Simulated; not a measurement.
## MgSc: input, output and frames of a trajectory

The calculation used DFT PBE, scalar-relativistic, plane waves, PAW. The runs took a 420 eV cutoff, a shifted (0.5, 0.5, 0.5 steps) 2×2×2 mesh and Fermi–Dirac smearing (0.22 eV). The mesh is coarse. No spin polarisation.

16 atoms, starting at 1.10 times the perfect crystal's volume (space group Pm-3m, the cell as given, not relaxed at this level); Langevin thermostat at 2600 K (friction 0.02 fs⁻¹), fixed cell; 34 steps of 6 fs. The run is short and not equilibrated. The time step is on the long side.

The calculation hadn't finished when its time ran out.

Command:
```bash
dft run input.yaml --threads 4 --pin off --max-ram 5120MiB --backend cpu --events-out ev --progress --plain --runs-dir out
```

Input:
```yaml
crystal:
  lattice:
    - [7.4250902025, 0.0, 0.0]
    - [0.0, 0.0, -7.4250902025]
    - [0.0, 7.4250902025, 0.0]
  atoms:
    - { symbol: Mg, position: [0.0, 0.5, 0.0] }
    - { symbol: Mg, position: [0.0, 0.0, 0.0] }
    - { symbol: Mg, position: [0.0, 0.5, 0.5] }
    - { symbol: Mg, position: [0.0, 0.0, 0.5] }
    - { symbol: Mg, position: [0.5, 0.5, 0.0] }
    - { symbol: Mg, position: [0.5, 0.0, 0.0] }
    - { symbol: Mg, position: [0.5, 0.5, 0.5] }
    - { symbol: Mg, position: [0.5, 0.0, 0.5] }
    - { symbol: Sc, position: [0.25, 0.25, 0.25] }
    - { symbol: Sc, position: [0.25, 0.75, 0.25] }
    - { symbol: Sc, position: [0.25, 0.25, 0.75] }
    - { symbol: Sc, position: [0.25, 0.75, 0.75] }
    - { symbol: Sc, position: [0.75, 0.25, 0.25] }
    - { symbol: Sc, position: [0.75, 0.75, 0.25] }
    - { symbol: Sc, position: [0.75, 0.25, 0.75] }
    - { symbol: Sc, position: [0.75, 0.75, 0.75] }
basis:
  ecutwfc: 420
kpoints:
  mp_grid: { grid: [2, 2, 2], shift: [0.5, 0.5, 0.5] }
hamiltonian:
  xc: pbe
scf:
  occupations: { method: fermi_dirac, width: 0.2241 }
  lower_state_search: "off"
  convergence: { dr2_threshold: 1.0e-07 }
output:
  forces: true
  stress: true
md:
  timestep: 6.0
  n_steps: 34
  ensemble: nvt_langevin
  temperature: 2600.0
  initial_velocities: maxwell_boltzmann
  seed: 54956
  friction: 0.02
```

Output (its end):
```
...
Step cancelled. What follows is not a result of the run: it is the report of the last solve that finished, which converged after 6 SCF iterations.
Free energy (F): -32473.893941 eV
Harris-Foulkes:  -32473.893941 eV  (|F-HF|=2.53e-8)
Internal energy: -32470.948202 eV  (E = F + TS)
E sigma→0 (E₀):  -32472.421071 eV
Entropy (-TS):   -2.945739 eV (-184.109 meV/atom)
Fermi energy:    6.681387 eV
--- Per-component energies (eV) ---
  E_band       = -4335.807066
  E_kinetic    = 2677.070645
  E_local      = -20790.170131  (includes V_loc(G=0)·N_el)
  E_nonlocal   = 1437.860612
  E_hartree    = 7404.325363
  E_xc         = -1055.960230
  E_vxc        = -1318.359394  (∫ρ·V_xc dr)
  E_paw        = -9982.852229  (= ΣΔE_a)
  E_vpaw       = -1150.855165  (= ΣTr[D̂ρ^β])
  E_aug_tail   = 0.000052  (compensation charges beyond the density's cutoff)
  E_ewald      = -12161.222284
  E_smearing   = -2.945739  (= −TS)
  E_closure    = -0.000000  (closes the sum)
  Σ components = -32473.893941   (vs F -32473.893941, Δ=0.00e0)
--- Forces (eV/Å), atoms counted from 1 ---
  atom   1  Mg     1.63617643    -1.19171586    -1.13935863
  atom   2  Mg    -0.90749840     0.72734721     0.35173729
  atom   3  Mg     0.16810958     0.67054839    -1.35059205
  atom   4  Mg     0.41626564     1.07247654     1.30591732
  atom   5  Mg    -0.50507007    -0.57085359    -0.60188795
  atom   6  Mg     1.56660507     1.12714080    -1.20531484
  atom   7  Mg    -0.98588755     0.08223042     0.17324855
  atom   8  Mg    -0.97448306     0.75664723     0.79341440
  atom   9  Sc     0.53397323    -1.08947944     0.38168968
  atom  10  Sc    -0.17114113     0.29578446    -0.74484627
  atom  11  Sc     0.24022960    -0.49998817    -0.44605841
  atom  12  Sc    -0.72077748    -1.50240622     0.98231830
  atom  13  Sc    -0.85331905     0.38644565     1.27575922
  atom  14  Sc     0.26002877    -0.91851807     1.55137840
  atom  15  Sc    -0.04283725     0.08718022    -1.39661585
  atom  16  Sc     0.33963195     0.56713402     0.06920208
  max |Σ_I F_I| component: 2.64e-5 eV/Å
--- Stress (GPa, compression-positive) ---
        1.390417      -0.129511      -1.163490
       -0.129511      -1.364716       0.127666
       -1.163490       0.127666       1.485384
  P = ⅓ Tr σ = 0.5037 GPa (5.037 kbar)
End of that report.
Error: SIGTERM received: cancelled by the caller after 5 completed SCF iterations
```

Frames along the run (Å, eV/Å; dE is the potential energy from the first frame):

```xyz
16
Lattice="7.425 0.000 0.000 0.000 0.000 -7.425 0.000 7.425 0.000" Properties=species:S:1:pos:R:3:forces:R:3 pbc="T T T" time_fs=0.00 dE_eV=0.0000 T_K=2438
Mg    0.000    0.000   -3.713    0.000    0.000    0.000
Mg    0.000    0.000    0.000    0.000    0.000    0.000
Mg    0.000    3.713   -3.713    0.000    0.000    0.000
Mg    0.000    3.713    0.000    0.000    0.000    0.000
Mg    3.713    0.000   -3.713    0.000    0.000    0.000
Mg    3.713    0.000    0.000    0.000    0.000    0.000
Mg    3.713    3.713   -3.713    0.000    0.000    0.000
Mg    3.713    3.713    0.000    0.000    0.000    0.000
Sc    1.856    1.856   -1.856    0.000    0.000    0.000
Sc    1.856    1.856   -5.569    0.000    0.000    0.000
Sc    1.856    5.569   -1.856    0.000    0.000    0.000
Sc    1.856    5.569   -5.569    0.000    0.000    0.000
Sc    5.569    1.856   -1.856    0.000    0.000    0.000
Sc    5.569    1.856   -5.569    0.000    0.000    0.000
Sc    5.569    5.569   -1.856    0.000    0.000    0.000
Sc    5.569    5.569   -5.569    0.000    0.000    0.000
16
Lattice="7.425 0.000 0.000 0.000 0.000 -7.425 0.000 7.425 0.000" Properties=species:S:1:pos:R:3:forces:R:3 pbc="T T T" time_fs=12.00 dE_eV=0.5074 T_K=2302
Mg   -0.135    0.117   -3.652    0.607   -0.507   -0.006
Mg   -0.108   -0.026    0.101    0.277    0.230   -0.531
Mg   -0.047    3.692   -3.677    0.412    0.030    0.126
Mg    0.083    3.759   -0.044   -0.140   -0.227   -0.133
Mg    3.812   -0.020   -3.930   -0.258   -0.056    0.458
Mg    3.616   -0.051    0.180    0.545    0.081   -0.314
Mg    3.672    3.557   -3.725    0.139    0.566   -0.092
Mg    3.647    3.811    0.017    0.207   -0.225    0.063
Sc    1.967    1.821   -1.806   -0.304   -0.157   -0.076
Sc    1.870    1.912   -5.614   -0.301   -0.156    0.144
Sc    1.963    5.645   -1.899   -0.297   -0.008   -0.082
Sc    1.689    5.640   -5.617    0.254   -0.253    0.502
Sc    5.568    1.847   -1.896   -0.289    0.054    0.465
Sc    5.687    1.812   -5.425   -0.360    0.495   -0.766
Sc    5.579    5.520   -1.856   -0.201    0.189   -0.012
Sc    5.671    5.492   -5.617   -0.290   -0.055    0.255
16
Lattice="7.425 0.000 0.000 0.000 0.000 -7.425 0.000 7.425 0.000" Properties=species:S:1:pos:R:3:forces:R:3 pbc="T T T" time_fs=30.00 dE_eV=2.6932 T_K=1526
Mg   -0.309    0.191   -3.533    1.618   -1.448   -0.174
Mg   -0.221   -0.066    0.155    0.482    0.809   -1.063
Mg   -0.051    3.577   -3.604    0.826    0.437    0.039
Mg    0.190    3.699   -0.179   -0.125   -0.129   -0.036
Mg    3.944   -0.105   -4.206   -0.680   -0.260    1.344
Mg    3.389   -0.104    0.399    1.497   -0.067   -1.043
Mg    3.646    3.524   -3.740    0.173    0.637   -0.015
Mg    3.581    4.068    0.073    0.045   -0.942   -0.047
Sc    2.045    1.637   -1.750   -0.312    0.257   -0.303
Sc    1.943    1.937   -5.718   -0.780    0.082    0.587
Sc    2.145    5.762   -1.885   -0.788   -0.164   -0.426
Sc    1.448    5.742   -5.638    0.483   -0.760    1.067
Sc    5.653    1.816   -1.902   -1.178    0.413    1.052
Sc    5.770    1.777   -5.234   -0.610    1.131   -1.894
Sc    5.619    5.429   -1.868   -0.312    0.369   -0.051
Sc    5.726    5.416   -5.831   -0.341   -0.367    0.963
16
Lattice="7.425 0.000 0.000 0.000 0.000 -7.425 0.000 7.425 0.000" Properties=species:S:1:pos:R:3:forces:R:3 pbc="T T T" time_fs=42.00 dE_eV=3.9953 T_K=1733
Mg   -0.389    0.175   -3.530    1.930   -1.770   -0.113
Mg   -0.287   -0.004    0.181    0.731    0.600   -1.168
Mg   -0.051    3.438   -3.689    0.969    0.858    0.423
Mg    0.282    3.592   -0.286   -0.205    0.099    0.097
Mg    3.925   -0.156   -4.400   -0.598   -0.317    2.000
Mg    3.436   -0.161    0.370    1.448   -0.052   -1.203
Mg    3.644    3.563   -3.713    0.078    0.377   -0.225
Mg    3.552    4.225    0.148   -0.324   -1.612   -0.319
Sc    2.108    1.454   -1.774   -0.425    0.836   -0.469
Sc    1.959    1.799   -5.799   -0.778    0.600    0.787
Sc    2.295    5.869   -1.925   -1.078   -0.629   -0.541
Sc    1.396    5.688   -5.661    0.337   -0.470    0.927
Sc    5.633    1.780   -1.893   -1.314    0.528    1.049
Sc    5.797    1.749   -5.207   -1.050    1.299   -2.248
Sc    5.623    5.401   -1.834   -0.100    0.298   -0.252
Sc    5.668    5.437   -5.950    0.378   -0.645    1.255
16
Lattice="7.425 0.000 0.000 0.000 0.000 -7.425 0.000 7.425 0.000" Properties=species:S:1:pos:R:3:forces:R:3 pbc="T T T" time_fs=60.00 dE_eV=4.2834 T_K=1990
Mg   -0.342    0.085   -3.610    1.172   -1.027   -0.011
Mg   -0.375    0.190    0.086    0.935   -0.456   -0.751
Mg   -0.043    3.439   -3.758    0.764    0.810    0.834
Mg    0.382    3.364   -0.388   -0.478    0.644   -0.041
Mg    3.856   -0.230   -4.535   -0.224   -0.002    1.592
Mg    3.652   -0.091    0.100    1.038   -0.039    0.389
Mg    3.748    3.654   -3.645   -0.257    0.054   -0.626
Mg    3.478    4.279    0.262   -0.298   -1.942   -0.915
Sc    2.169    1.210   -1.818   -0.857    1.997   -1.003
Sc    1.835    1.718   -5.814   -0.042    0.326    0.732
Sc    2.429    5.937   -2.054   -1.421   -1.484   -0.373
Sc    1.407    5.480   -5.692   -0.124    0.581    0.507
Sc    5.491    1.830   -1.891   -0.680    0.116    0.327
Sc    5.828    1.826   -5.311   -1.351    0.792   -1.522
Sc    5.486    5.498   -1.775    0.606    0.044   -0.471
Sc    5.622    5.426   -6.049    1.218   -0.414    1.332
16
Lattice="7.425 0.000 0.000 0.000 0.000 -7.425 0.000 7.425 0.000" Properties=species:S:1:pos:R:3:forces:R:3 pbc="T T T" time_fs=72.00 dE_eV=4.8666 T_K=3067
Mg   -0.303   -0.009   -3.642    0.609   -0.544   -0.156
Mg   -0.373    0.287   -0.051    0.854   -1.143   -0.501
Mg    0.035    3.607   -3.821   -0.154   -0.111    1.070
Mg    0.489    3.145   -0.424   -0.888    1.411   -0.414
Mg    3.852   -0.286   -4.611   -0.292    0.105    1.283
Mg    3.828    0.013   -0.101    0.329   -0.369    1.296
Mg    3.838    3.702   -3.680   -0.474   -0.035   -0.790
Mg    3.503    4.244    0.444   -0.480   -2.099   -1.717
Sc    2.143    1.133   -1.907   -0.798    2.072   -1.217
Sc    1.695    1.740   -5.813    0.771   -0.272    1.023
Sc    2.377    5.910   -2.168   -1.214   -1.672    0.074
Sc    1.453    5.275   -5.638   -0.478    1.392    0.178
Sc    5.329    1.837   -1.873    0.085    0.325   -0.229
Sc    5.775    1.832   -5.453   -0.794    0.882   -0.638
Sc    5.403    5.512   -1.751    0.854   -0.125   -0.680
Sc    5.614    5.374   -6.115    2.069    0.184    1.418
16
Lattice="7.425 0.000 0.000 0.000 0.000 -7.425 0.000 7.425 0.000" Properties=species:S:1:pos:R:3:forces:R:3 pbc="T T T" time_fs=84.00 dE_eV=6.0594 T_K=2519
Mg   -0.257   -0.166   -3.623    0.047   -0.098   -0.413
Mg   -0.420    0.302   -0.259    0.909   -1.309   -0.168
Mg    0.072    3.786   -3.868   -1.043   -0.978    1.616
Mg    0.434    2.998   -0.371   -1.107    2.122   -0.975
Mg    3.762   -0.337   -4.747   -0.222    0.214    1.213
Mg    4.081    0.069   -0.262   -1.224   -0.797    1.889
Mg    3.894    3.756   -3.735   -0.574   -0.025   -0.775
Mg    3.502    4.064    0.564   -0.027   -1.903   -1.991
Sc    2.081    1.131   -1.973   -0.475    1.895   -0.923
Sc    1.520    1.701   -5.830    1.341   -0.811    1.497
Sc    2.274    5.910   -2.281   -0.663   -1.675    0.438
Sc    1.498    5.107   -5.585   -0.379    2.037   -0.534
Sc    5.114    1.839   -1.874    1.000    1.050   -1.002
Sc    5.701    1.831   -5.573   -0.294    0.688   -0.112
Sc    5.377    5.472   -1.688    0.767   -0.611   -1.108
Sc    5.633    5.367   -6.153    1.945    0.202    1.348
16
Lattice="7.425 0.000 0.000 0.000 0.000 -7.425 0.000 7.425 0.000" Properties=species:S:1:pos:R:3:forces:R:3 pbc="T T T" time_fs=102.00 dE_eV=6.3090 T_K=2239
Mg   -0.097   -0.400   -3.532   -0.967    0.815   -1.034
Mg   -0.380    0.280   -0.491    1.044   -0.871    0.149
Mg    0.052    3.983   -3.781   -1.556   -1.775    1.562
Mg    0.212    3.136   -0.201   -0.834    1.727   -1.756
Mg    3.704   -0.355   -4.943   -0.287    0.174    1.634
Mg    4.307    0.140   -0.151   -2.262   -1.267    0.492
Mg    3.811    3.856   -3.874   -0.075   -0.410   -0.486
Mg    3.367    3.618    0.480    0.626   -0.358   -1.481
Sc    2.035    1.204   -2.045   -0.118    1.578   -0.296
Sc    1.344    1.745   -5.828    1.402   -1.407    1.858
Sc    2.147    5.818   -2.468    0.489   -1.027    1.364
Sc    1.483    5.075   -5.515    0.569    1.807   -1.635
Sc    4.974    1.859   -1.900    1.274    1.376   -1.489
Sc    5.608    1.854   -5.781    0.316    0.638    0.865
Sc    5.463    5.374   -1.664   -0.102   -0.550   -1.065
Sc    5.762    5.386   -6.232    0.482   -0.449    1.319
16
Lattice="7.425 0.000 0.000 0.000 0.000 -7.425 0.000 7.425 0.000" Properties=species:S:1:pos:R:3:forces:R:3 pbc="T T T" time_fs=114.00 dE_eV=6.0570 T_K=2658
Mg    0.031   -0.457   -3.485   -1.807    1.162   -1.475
Mg   -0.260    0.312   -0.607    0.095   -0.800    0.507
Mg   -0.079    3.925   -3.720   -0.796   -1.430    0.654
Mg    0.028    3.416   -0.206    0.506   -0.041   -1.224
Mg    3.592   -0.368   -5.005    0.217    0.157    2.281
Mg    4.105    0.215    0.001   -1.320   -1.390   -1.350
Mg    3.737    4.008   -3.985    0.614   -1.023   -0.330
Mg    3.310    3.401    0.362    0.590    0.424   -1.207
Sc    2.038    1.205   -2.085   -0.053    1.766   -0.364
Sc    1.374    1.709   -5.820    0.455   -0.714    1.132
Sc    2.111    5.771   -2.535    0.964   -1.063    2.056
Sc    1.528    5.135   -5.488   -0.110    0.916   -1.661
Sc    4.920    1.881   -1.987    1.300    0.715   -0.951
Sc    5.594    1.825   -5.925    0.652    0.743    1.342
Sc    5.570    5.288   -1.640   -0.830    0.170   -0.944
Sc    5.861    5.330   -6.251   -0.478    0.410    1.533
16
Lattice="7.425 0.000 0.000 0.000 0.000 -7.425 0.000 7.425 0.000" Properties=species:S:1:pos:R:3:forces:R:3 pbc="T T T" time_fs=126.00 dE_eV=5.8580 T_K=2638
Mg    0.044   -0.453   -3.464   -1.654    0.888   -1.546
Mg   -0.107    0.253   -0.641   -0.379   -0.695    0.774
Mg   -0.210    3.787   -3.649    0.081   -0.908   -0.164
Mg   -0.093    3.582   -0.259    1.994   -1.700   -1.066
Mg    3.468   -0.314   -4.901    1.099    0.325    2.018
Mg    3.808    0.231    0.011   -0.541   -1.450   -1.218
Mg    3.777    4.065   -4.090    0.695   -1.131   -0.327
Mg    3.235    3.237    0.140    0.499    1.171   -0.794
Sc    2.027    1.234   -2.170   -0.074    1.772   -0.660
Sc    1.445    1.647   -5.846   -0.356   -0.118    1.022
Sc    2.151    5.701   -2.523    0.492   -0.908    2.037
Sc    1.552    5.245   -5.519   -0.501    0.016   -1.414
Sc    4.901    1.893   -2.054    1.386    0.197   -0.637
Sc    5.564    1.861   -6.049    0.551    0.256    1.154
Sc    5.686    5.224   -1.617   -1.707    0.900   -1.175
Sc    5.985    5.253   -6.235   -1.586    1.385    1.994
16
Lattice="7.425 0.000 0.000 0.000 0.000 -7.425 0.000 7.425 0.000" Properties=species:S:1:pos:R:3:forces:R:3 pbc="T T T" time_fs=144.00 dE_eV=4.4007 T_K=3010
Mg   -0.131   -0.364   -3.458   -0.567    0.286   -1.352
Mg    0.071    0.010   -0.623   -0.086   -0.047    0.853
Mg   -0.406    3.575   -3.560    0.969   -0.335   -0.927
Mg   -0.056    3.452   -0.360    1.979   -1.347   -0.367
Mg    3.460   -0.106   -4.471    1.402   -0.283    0.563
Mg    3.299    0.105    0.058    1.077   -1.251   -1.026
Mg    3.903    3.973   -4.144   -0.054   -0.544   -0.163
Mg    3.254    3.076   -0.202    0.086    1.795    0.038
Sc    2.024    1.387   -2.372   -0.740    1.146   -0.160
Sc    1.614    1.593   -5.868   -1.373    0.714    1.380
Sc    2.173    5.601   -2.325   -0.339   -0.658    0.801
Sc    1.630    5.402   -5.644   -0.143   -0.310   -0.538
Sc    4.955    1.889   -2.129    1.217   -0.800   -0.223
Sc    5.542    1.873   -6.181    0.092   -0.440    0.967
Sc    5.798    5.154   -1.547   -2.191    1.157   -1.156
Sc    6.059    5.228   -6.117   -1.328    0.917    1.313
16
Lattice="7.425 0.000 0.000 0.000 0.000 -7.425 0.000 7.425 0.000" Properties=species:S:1:pos:R:3:forces:R:3 pbc="T T T" time_fs=156.00 dE_eV=4.3508 T_K=4129
Mg   -0.305   -0.285   -3.379   -0.069    0.085   -1.506
Mg    0.191   -0.211   -0.658   -0.152    0.694    1.261
Mg   -0.439    3.467   -3.474    1.193    0.176   -1.479
Mg   -0.013    3.277   -0.503    1.644   -0.591    0.308
Mg    3.639   -0.030   -4.223    0.971   -0.726   -0.177
Mg    3.104   -0.147    0.203    2.120   -0.057   -1.803
Mg    3.934    3.911   -4.159   -0.322   -0.381    0.013
Mg    3.321    3.098   -0.412   -0.255    1.420    0.814
Sc    2.000    1.553   -2.504   -0.725    0.454    0.381
Sc    1.677    1.568   -5.792   -1.171    1.006    1.003
Sc    2.121    5.525   -2.196   -0.277   -0.555   -0.090
Sc    1.696    5.526   -5.712   -0.651   -1.044    0.384
Sc    5.057    1.868   -2.192    0.612   -1.134    0.187
Sc    5.537    1.864   -6.288   -0.080   -0.611    1.076
Sc    5.805    5.117   -1.475   -2.201    0.906   -1.067
Sc    5.983    5.286   -6.006   -0.638    0.358    0.692
16
Lattice="7.425 0.000 0.000 0.000 0.000 -7.425 0.000 7.425 0.000" Properties=species:S:1:pos:R:3:forces:R:3 pbc="T T T" time_fs=174.00 dE_eV=5.6824 T_K=1860
Mg   -0.492   -0.082   -3.310    1.093   -0.889   -1.320
Mg    0.393   -0.329   -0.517   -0.986    1.091    0.622
Mg   -0.280    3.504   -3.410    0.380    0.985   -2.234
Mg    0.036    2.988   -0.846    1.007    0.304    1.763
Mg    3.861   -0.116   -4.026    0.057   -0.602   -0.443
Mg    3.087   -0.408    0.265    3.153    1.561   -2.385
Mg    4.040    3.744   -4.136   -0.662    0.116   -0.021
Mg    3.565    3.163   -0.594   -0.890    0.935    1.133
Sc    1.975    1.844   -2.639    0.332   -0.814    0.466
Sc    1.706    1.503   -5.617   -0.537    0.831   -0.082
Sc    2.000    5.434   -2.152    0.123   -0.592   -0.627
Sc    1.757    5.648   -5.711   -1.533   -2.426    1.866
Sc    5.265    1.801   -2.331   -0.674   -0.509    0.832
Sc    5.550    1.848   -6.395    0.129   -0.726    1.246
Sc    5.681    5.188   -1.285   -0.961    0.456   -1.452
Sc    5.855    5.321   -5.892   -0.028    0.280    0.636
16
Lattice="7.425 0.000 0.000 0.000 0.000 -7.425 0.000 7.425 0.000" Properties=species:S:1:pos:R:3:forces:R:3 pbc="T T T" time_fs=186.00 dE_eV=5.0861 T_K=2261
Mg   -0.528   -0.120   -3.360    1.636   -1.192   -1.139
Mg    0.422   -0.248   -0.426   -0.907    0.727    0.352
Mg   -0.216    3.634   -3.540    0.168    0.671   -1.351
Mg    0.149    2.812   -0.869    0.416    1.072    1.306
Mg    3.965   -0.195   -3.917   -0.505   -0.571   -0.602
Mg    3.287   -0.448    0.192    1.567    1.127   -1.205
Mg    4.098    3.730   -4.174   -0.986    0.082    0.173
Mg    3.579    3.172   -0.577   -0.974    0.757    0.793
Sc    2.020    1.960   -2.690    0.534   -1.089    0.382
Sc    1.679    1.534   -5.485   -0.171    0.296   -0.745
Sc    1.928    5.423   -2.155    0.240   -0.500   -0.446
Sc    1.718    5.646   -5.612   -0.721   -1.502    0.982
Sc    5.368    1.784   -2.449   -0.853    0.386    1.276
Sc    5.559    1.921   -6.480    0.260   -0.919    1.551
Sc    5.561    5.235   -1.272   -0.043    0.087   -1.397
Sc    5.782    5.291   -5.820    0.340    0.567    0.069
```

Run times: of two timed runs behind this (inputs of 16 atoms; 1 unconverged or failed), the shorter lasted 1.7 s of wall time and the longer 5.1 min, on 4 threads (processor not recorded). The program was a development build.
